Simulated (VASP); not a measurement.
A run of VASP 6.6.1 is set up as follows.

The input run.py:

```python
from ase.calculators.vasp import Vasp
from ase.dft.dos import DOS
from ase.io import read

atoms = read('InCu2.cif', primitive_cell=True, subtrans_included=False)
atoms.set_initial_magnetic_moments([0.0, 0.0, 0.6, 0.6, 0.6, 0.6])
calc = Vasp(
    directory='calc',
    xc='blyp',
    pp='PBE',
    setups='recommended',
    pp_version='54',
    prec='Accurate',
    encut=520,
    ediff=1e-08,
    ismear=0,
    sigma=0.05,
    lreal=False,
    lasph=True,
    nelm=80,
    algo='Normal',
    isif=2,
    lwave=False,
    lcharg=False,
    ispin=2,
    lorbit=11,
    lmaxmix=4,
    ivdw=12,
    vdw_s6=1.0,
    vdw_s8=2.6996,
    vdw_a1=0.4298,
    vdw_a2=4.2359,
    kpts=[7, 7, 5],
    gamma=True,
    nbands=48,
)
atoms.calc = calc

print('energy (eV):', atoms.get_potential_energy())
print('free energy (eV):', atoms.get_potential_energy(force_consistent=True))
print('forces (eV/A):')
print(atoms.get_forces())
print('stress (eV/A^3, Voigt):', atoms.get_stress())
print('Fermi level (eV):', calc.get_fermi_level())
print('moment (muB):', atoms.get_magnetic_moment())
print('site moments (muB):', atoms.get_magnetic_moments())
dos = DOS(calc, width=0.2, window=(-10, 10), npts=201)
print('E - E_F (eV), DOS (1/eV)')
for e, g in zip(dos.get_energies(), dos.get_dos()):
    print(f'{e:8.3f} {g:10.4f}')
```

File InCu2.cif:

```cif
data_InCu2
_cell_length_a 4.29430000
_cell_length_b 4.29430000
_cell_length_c 5.23280000
_cell_angle_alpha 90.00000000
_cell_angle_beta 90.00000000
_cell_angle_gamma 120.00000000
_space_group_name_H-M_alt 'P6_3/mmc'
_space_group_name_Hall '-P 6c 2c'
_space_group_IT_number 194
loop_
_space_group_symop_operation_xyz
'x,y,z'
'-x,-y,-z'
'x-y,x,z+1/2'
'-x+y,-x,-z+1/2'
'-y,x-y,z'
'y,-x+y,-z'
'-x,-y,z+1/2'
'x,y,-z+1/2'
'-x+y,-x,z'
'x-y,x,-z'
'y,-x+y,z+1/2'
'-y,x-y,-z+1/2'
'-y,-x,-z+1/2'
'y,x,z+1/2'
'-x,-x+y,-z'
'x,x-y,z'
'-x+y,y,-z+1/2'
'x-y,-y,z+1/2'
'y,x,-z'
'-y,-x,z'
'x,x-y,-z+1/2'
'-x,-x+y,z+1/2'
'x-y,-y,-z'
'-x+y,y,z'
loop_
_atom_site_label
_atom_site_type_symbol
_atom_site_symmetry_multiplicity
_atom_site_Wyckoff_symbol
_atom_site_fract_x
_atom_site_fract_y
_atom_site_fract_z
_atom_site_occupancy
In1 In 2 d 0.6666666667 0.3333333333 0.2500000000 1
Cu1 Cu 2 a 0.0000000000 0.0000000000 0.5000000000 1
Cu2 Cu 2 c 0.6666666667 0.3333333333 0.7500000000 1
```

Potentials or basis: VASP PAW PBE potentials, release 54 (In_d, Cu).

Run with:

```bash
$ python run.py
```

**Question.** What does it give for the pressure?

**Answer.** 7.2 GPa.

**Question.** Estimate the net moment.

**Answer.** 0.00 μB per cell.

**Question.** What does it give for the dispersion energy per atom?

**Answer.** -1.254 eV.

States per cell in windows of 1 eV (zero at the Fermi level; states under -8 eV left out):
| from (eV) | up | down | Cu5_d_up | Cu5_d_down | Cu6_d_up | Cu6_d_down | Cu3_d_up | Cu3_d_down |
| --- | --- | --- | --- | --- | --- | --- | --- | --- |
| -8.0 | 0.76 | 0.76 | 0.03 | 0.03 | 0.03 | 0.03 | 0.02 | 0.02 |
| -7.0 | 0.53 | 0.53 | 0.04 | 0.04 | 0.04 | 0.04 | 0.02 | 0.02 |
| -6.0 | 1.47 | 1.47 | 0.21 | 0.21 | 0.21 | 0.21 | 0.11 | 0.11 |
| -5.0 | 6.96 | 6.96 | 1.83 | 1.83 | 1.83 | 1.83 | 1.01 | 1.01 |
| -4.0 | 10.14 | 10.14 | 2.07 | 2.07 | 2.07 | 2.07 | 2.60 | 2.60 |
| -3.0 | 2.27 | 2.27 | 0.28 | 0.28 | 0.28 | 0.28 | 0.62 | 0.62 |
| -2.0 | 1.15 | 1.15 | 0.10 | 0.10 | 0.10 | 0.10 | 0.15 | 0.15 |
| -1.0 | 0.60 | 0.60 | 0.04 | 0.04 | 0.04 | 0.04 | 0.05 | 0.05 |
| 0.0 | 0.73 | 0.73 | 0.04 | 0.04 | 0.04 | 0.04 | 0.05 | 0.05 |
| 1.0 | 0.97 | 0.97 | 0.05 | 0.05 | 0.05 | 0.05 | 0.06 | 0.06 |
| 2.0 | 1.03 | 1.03 | 0.04 | 0.04 | 0.04 | 0.04 | 0.05 | 0.05 |
| 3.0 | 1.29 | 1.29 | 0.04 | 0.04 | 0.04 | 0.04 | 0.04 | 0.04 |
| 4.0 | 0.85 | 0.85 | 0.02 | 0.02 | 0.02 | 0.02 | 0.02 | 0.02 |
| 5.0 | 1.08 | 1.08 | 0.03 | 0.03 | 0.03 | 0.03 | 0.02 | 0.02 |
| 6.0 | 1.05 | 1.05 | 0.03 | 0.03 | 0.03 | 0.03 | 0.02 | 0.02 |
| 7.0 | 1.14 | 1.14 | 0.03 | 0.03 | 0.03 | 0.03 | 0.02 | 0.02 |

Caveat: the PAW data sets were made with another functional, which shifts forces and pressure a little; pairwise dispersion overbinds metals, which lowers pressure and volume.

Cost: the VASP run behind this (6 atoms in its input) needed 12 min on one MPI rank of AMD EPYC 7571. The host was shared with other jobs, which can slow a run.
